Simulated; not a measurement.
# Settings compared: KLuS2

The input file (plane waves):

```yaml
crystal:
  lattice:
    - [3.98847, 0.0, 0.0]
    - [-1.994235, 3.454122, 0.0]
    - [-1.994235, 1.151374, 7.363196]
  atoms:
    - { symbol: Lu, position: [0.5, 0.5, 0.5] }
    - { symbol: K, position: [0.0, 0.0, 0.0] }
    - { symbol: S, position: [0.23369, 0.76631, 0.70107] }
    - { symbol: S, position: [0.76631, 0.23369, 0.29893] }
  symmetry: { tolerance: 0.0003 }
kpoints:
  mp_grid: { grid: [5, 5, 5], shift: [0, 0, 0] }
magnetization:
  spin_polarized: false
scf:
  occupations: { method: fermi_dirac, width: 0.1166 }
hamiltonian:
  pseudopotentials: { kind: paw }
  xc: pbe
basis:
  ecutwfc: 420
output:
  forces: true
  stress: true
  eigenvalues: true
  write_density: true
  write_potential: true
  elf: true
  volumetric_format: npy
```

Run with:

```bash
dft run input.yaml --threads 1 --pin off --max-ram 2560MiB --backend cpu --events-out ev --progress --plain --runs-dir out
```

Origin of the cell: a database entry, scaled a little.

Output of this run (shortened):

```
Warning: crystal.lattice misses the space group found at crystal.symmetry.tolerance 3.0e-4 in a digit that the deck types, which is why this is a warning: making the lattice exact moves one o […]
Pseudopotentials: kind: paw
Pseudopotential: Lu, paw, valence charge 25, recommended cutoff 420 eV (normal), Lu.paw
Pseudopotential: K, paw, valence charge 9, recommended cutoff 420 eV (normal), K.paw
Pseudopotential: S, paw, valence charge 6, recommended cutoff 420 eV (normal), S.paw
Functional definition: PBE
  exchange = pbe_x(kappa = kappa, mu = beta*pi^2/3)
  correlation = pbe_c(beta = beta)
Crystal: 4 atoms, lattice volume = 101.440 Å³
Basis set: ecut = 420 eV, 1987 PW (Γ), exchange–correlation on 54×54×108 points (8 copies of the dense FFT grid, shifted against one another)
Bands: 28, of which v1, the nominal top of the filled ones, is band 23 counted from 1 (22 counted from 0)
Symmetry: 12 space group operations
[… 8 lines left out …]
Initial density: superposition of atomic densities (neutral atoms: chi_scale 0, normalization atom), corrected by the library's trained network
Functional: x = pbe(κ = 0.804, μ = 0.219515), c = pbe(β = 0.066725)
SCF iter   1: F=—  HF=-18081.758959 eV  Δρ=6.11e-4  dr2=4.25e-4
SCF iter   2: F=—  HF=-18081.757288 eV  Δρ=7.38e-4  dr2=3.39e-4
SCF iter   3: F=—  HF=-18081.756382 eV  Δρ=2.64e-4  dr2=6.55e-5
SCF iter   4: F=—  HF=-18081.756331 eV  Δρ=8.47e-5  dr2=7.56e-6
SCF iter   5: F=—  HF=-18081.756402 eV  Δρ=3.28e-5  dr2=1.01e-6
SCF iter   6: F=—  HF=-18081.756403 eV  Δρ=1.54e-5  dr2=1.51e-7
SCF iter   7: F=—  HF=-18081.756401 eV  Δρ=6.34e-6  dr2=1.98e-8
SCF iter   8: F=-18081.756401 eV  HF=-18081.756401 eV  Δρ=5.50e-7  dr2=4.54e-10
SCF 1 converged in 8 iterations: F = -18081.756401 eV  dr2 = 4.54e-10
SCF converged after 8 iterations
Free energy (F): -18081.756401 eV
Harris-Foulkes:  -18081.756401 eV  (|F-HF|=5.82e-11)
Internal energy: -18081.756388 eV  (E = F + TS)
E sigma→0 (E₀):  -18081.756395 eV
Entropy (-TS):   -0.000013 eV (-0.003 meV/atom)
Fermi energy:    7.909275 eV
--- Per-component energies (eV) ---
  E_band       = -207.159355
  E_kinetic    = 886.514501
  E_local      = -9611.835424  (includes V_loc(G=0)·N_el)
  E_nonlocal   = 644.985776
  E_hartree    = 4078.953631
  E_xc         = -549.566873
  E_vxc        = -600.617577  (∫ρ·V_xc dr)
  E_paw        = -9355.813044  (= ΣΔE_a)
  E_vpaw       = 315.885522  (= ΣTr[D̂ρ^β])
  E_aug_tail   = 0.000035  (compensation charges beyond the density's cutoff)
  E_ewald      = -4174.994990
  E_smearing   = -0.000013  (= −TS)
  Σ components = -18081.756401   (vs F -18081.756401, Δ=0.00e0)
--- Forces (eV/Å), atoms counted from 1 ---
  atom   1  Lu     0.000000     0.000000     0.000000
  atom   2  K     -0.000000     0.000000     0.000000
  atom   3  S     -0.000000    -0.000000    -0.199691
  atom   4  S      0.000000     0.000000     0.199691
  max |Σ_I F_I| component: 2.78e-17 eV/Å
--- Stress (GPa, compression-positive) ---
       -0.763255      -0.000000       0.000000
       -0.000000      -0.763255       0.000000
       -0.000000       0.000000      -0.804505
  P = ⅓ Tr σ = -0.7770 GPa (-7.770 kbar)
```

The same input was run again with these changes:

1. `basis.ecutwfc` 420 → "400 eV"
2. `hamiltonian.dispersion` default → d3bjatm; `kpoints.mp_grid.grid` [5, 5, 5] → [3, 3, 3]; typed moments: none
3. `hamiltonian.pseudopotentials` { kind: paw } → { kind: nc, accuracy: standard }; `basis.xc_grid` default → 1
4. `crystal.symmetry` { tolerance: 0.0003 } → { detect: false }; `scf.initial_density.chi_scale` default → 0.1

```csv
run,end,SCF iterations,P (GPa),max force component (eV/Å),gap on mesh (eV),moment (μB),ΔE(σ→0) (meV/atom)
base,converged,8,-0.78,0.200,2.44,–,0
1,converged,7,-0.78,0.199,2.44,–,0.27
2,converged,8,-2.25,0.251,2.58,–,–
3,converged,16,-29.20,0.851,none,–,–
4,converged,10,-0.78,0.200,2.44,–,0.00
```

Energies are compared only where functional, datasets, charge and starting cell are the same.

Not properties of the system: run 2 (too coarse or loose: `kpoints.mp_grid.grid` = [3, 3, 3]).

Caveats of the base run: no spin-orbit coupling, though heavy elements are present.

Run 1: the cutoff lies below the datasets' advice.
Run 3: the cutoff lies below the datasets' advice; the k mesh is coarse if the cell is a metal.

The base run ran for 4.2 s on 1 thread of Intel(R) Xeon(R) Platinum 8488C (Sapphire Rapids), on a shared host, peak memory 0.44 GiB, from the program's own first density.
